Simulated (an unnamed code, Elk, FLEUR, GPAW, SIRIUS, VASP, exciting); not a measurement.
# HfN: programs and potentials compared

```
Hf N
1.0
     0.00000    2.25600    2.25600
     2.25600    0.00000    2.25600
     2.25600    2.25600    0.00000
Hf N
1 1
Direct
  0.00000 0.00000 0.00000
  0.50000 0.50000 0.50000
```

Alike in all runs: task equation of state; functional PBEsol; k mesh 10 × 10 × 10; occupations fermi-dirac, width 0.05 eV; no spin polarisation; no spin-orbit coupling.

```tsv
program and potentials	plane-wave cutoff (eV)	notes	equilibrium volume (Å³/atom)	bulk modulus (GPa)
unnamed code, all-electron LAPW, scalar-relativistic	-	-	11.41	283.8
FLEUR, all-electron, FLAPW	-	-	11.41	283.8
Elk, all-electron APW+lo, large basis	-	-	11.40	283.4
SIRIUS, PseudoDojo 0.4.1 PBEsol standard (scalar relativistic)	1152	-	11.37	286.9
SIRIUS, all-electron FP-LAPW, apw+lo standard	-	-	11.41	284.4
exciting, all-electron LAPW+lo, shipped species files, valence relativity iora*	-	-	11.41	283.2
GPAW, PAW data sets generated for this functional	800	-	?	?
VASP, PBE PAW files Hf_pv, N, 520 eV	520	potentials made for PBE	11.32	291.4
```

Estimate from the other rows what the run with GPAW, PAW data sets generated for this functional gave.

Equilibrium volume 11.44 Å³/atom; bulk modulus 290.0 GPa. The other rows, which needn't bracket it: equilibrium volume 11.32 to 11.41; bulk modulus 283.2 to 291.4.
